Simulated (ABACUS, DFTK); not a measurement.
This is a calculation of LaP for ABACUS 3.10.1. 

Contents of INPUT:

```
INPUT_PARAMETERS
suffix              LaP
calculation         scf
basis_type          pw
pseudo_dir          ./
symmetry            1
dft_functional      pbesol
ecutwfc             111
pseudo_rcut         7
nspin               1
nbands              12
ks_solver           dav
smearing_method     fd
smearing_sigma      0.00367493
scf_thr             1e-08
scf_nmax            100
mixing_type         broyden
mixing_beta         0.7
cal_force           1
cal_stress          1
kpar                4
```

Contents of STRU:

```
ATOMIC_SPECIES
La 138.9055 La.upf
P 30.9738 P.upf

LATTICE_CONSTANT
1.8897261246

LATTICE_VECTORS
0.0000000000 3.0125000000 3.0125000000
3.0125000000 0.0000000000 3.0125000000
3.0125000000 3.0125000000 0.0000000000

ATOMIC_POSITIONS
Direct

La
0.0
1
0.0000000000 0.0000000000 0.0000000000 1 1 1

P
0.0
1
0.5000000000 0.5000000000 0.5000000000 1 1 1
```

File KPT:

```
K_POINTS
0
Gamma
8 8 8 0 0 0
```

Potentials or basis: PseudoDojo NC SR 0.4.1 PBEsol standard, plane waves.

The run is started by

```bash
$ OMP_NUM_THREADS=1 mpirun -np 4 abacus > log
```

Task: Translate it to DFTK 0.8.2. Potentials or basis there: PseudoDojo SR PBEsol 0.4.1 standard (PBEsol), cutoff 1497 eV.

Result: As run (cutoffs and basis follow the program's own potentials, and thresholds, step limits or extra output files can differ):

File run.jl:

```julia
using DFTK
using PseudoPotentialData
using Unitful, UnitfulAtomic
using LinearAlgebra, Printf
include("save.jl")
disable_threading()

# lattice vectors are the columns
lattice = austrip(1u"Å") * [           0.0         3.0125         3.0125;
                   3.0125            0.0         3.0125;
                   3.0125         3.0125            0.0]
symbols   = [:La, :P]
positions = [[0.0, 0.0, 0.0],
             [0.5, 0.5, 0.5]]
pseudopotentials = PseudoFamily("dojo.nc.sr.pbesol.v0_4_1.standard.upf")
elements = Dict(s => ElementPsp(s, pseudopotentials) for s in unique(symbols))
atoms    = [elements[s] for s in symbols]

build_model(lattice, positions; symmetries=true) =
    model_DFT(lattice, atoms, positions;
              functionals=PBEsol(),
              temperature=austrip(0.05u"eV"),
              smearing=Smearing.FermiDirac(),
              symmetries)
Ecut  = 55.0  # hartree
kgrid = [8, 8, 8]
tol   = 1e-6
to_GPa = ustrip(uconvert(u"GPa", 1u"hartree/bohr^3"))

model = build_model(lattice, positions)
basis = PlaneWaveBasis(model; Ecut, kgrid)
display(basis)
scfres = self_consistent_field(basis;
                               tol,
                               nbandsalg=AdaptiveBands(model; n_bands_converge=13))
display(scfres.energies)
@printf "Fermi level: %.6f eV\n" ustrip(auconvert(u"eV", something(scfres.εF, NaN)))
forces = compute_forces_cart(scfres)
println("Forces (eV/Å)")
for (s, f) in zip(symbols, forces)
    @printf "%-3s %12.6f %12.6f %12.6f\n" s ustrip.(auconvert.(u"eV/Å", f))...
end
stress = compute_stresses_cart(scfres)
println("Stress (GPa)")
display(round.(stress * to_GPa; digits=4))
println("Levels at the first k-point (eV): ", round.(ustrip.(auconvert.(u"eV", scfres.eigenvalues[1][1:scfres.n_bands_converge])); digits=4))
save_scf!(scfres; forces, stress)
```

Potentials or basis: dojo.nc.sr.pbesol.v0_4_1.standard.upf (PBEsol).

Command:

```sh
$ julia --threads=1 run.jl  # save.jl only writes the numbers to a file and isn't shown; printed stress counts tension as positive
```

Both were run:

|  | ABACUS | DFTK |
| --- | --- | --- |
| Pressure | -1.8 GPa | -1.8 GPa |

Pressure is positive in compression.

Wall times with 2 atoms in the input: PBEsol single point in ABACUS, 15 s on 4 MPI ranks. They ran on Intel Xeon 6975P-C (Granite Rapids). The times give a sense of scale. The hosts were shared with other jobs.
